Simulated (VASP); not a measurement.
A run of VASP 6.6.1:

The input INCAR:

```
SYSTEM = GaSe
PREC = Accurate
ENCUT = 600
EDIFF = 1E-6
ISMEAR = 0
SIGMA = 0.03
LREAL = .False.
LASPH = .True.
NELM = 80
ALGO = Normal
ISIF = 3
LWAVE = .False.
LCHARG = .False.
GGA = PE
IVDW = 12
IBRION = 2
NSW = 90
EDIFFG = -0.01
LATTICE_CONSTRAINTS = .TRUE. .TRUE. .FALSE.
KPAR = 4
```

Contents of KPOINTS:

```
Automatic mesh
0
Gamma
  9 9 1
  0 0 0
```

File POSCAR:

```
GaSe
1.0
    3.7741805300      0.0000000000      0.0000000000
   -1.8870902700      3.2685362200      0.0000000000
    0.0000000000      0.0000000000     22.7448711600
Se Ga
2 2
Direct
    0.3333333300      0.6666666700      0.3956936000
    0.3333333300      0.6666666700      0.6043064000
    0.6666666700      0.3333333300      0.4464771900
    0.6666666700      0.3333333300      0.5535678800
```

Potentials or basis: VASP PAW PBE potentials, release 64 (Se, Ga_d).

Launch:

```sh
$ cat potpaw_PBE.64/Se/POTCAR potpaw_PBE.64/Ga_d/POTCAR > POTCAR
$ mpirun -np 4 vasp_std > vasp.out
```

Hardware: 4 MPI ranks on Intel(R) Xeon(R) 6975P-C (Granite Rapids) (shared host).

Question: Estimate the wall time of this run.

Answer: It took 2.6 min on 4 MPI ranks on Intel(R) Xeon(R) 6975P-C (Granite Rapids), with other jobs on the host, peak memory 0.52 GiB a rank. Counts: scf iterations 66, k points 12, ion steps 9.
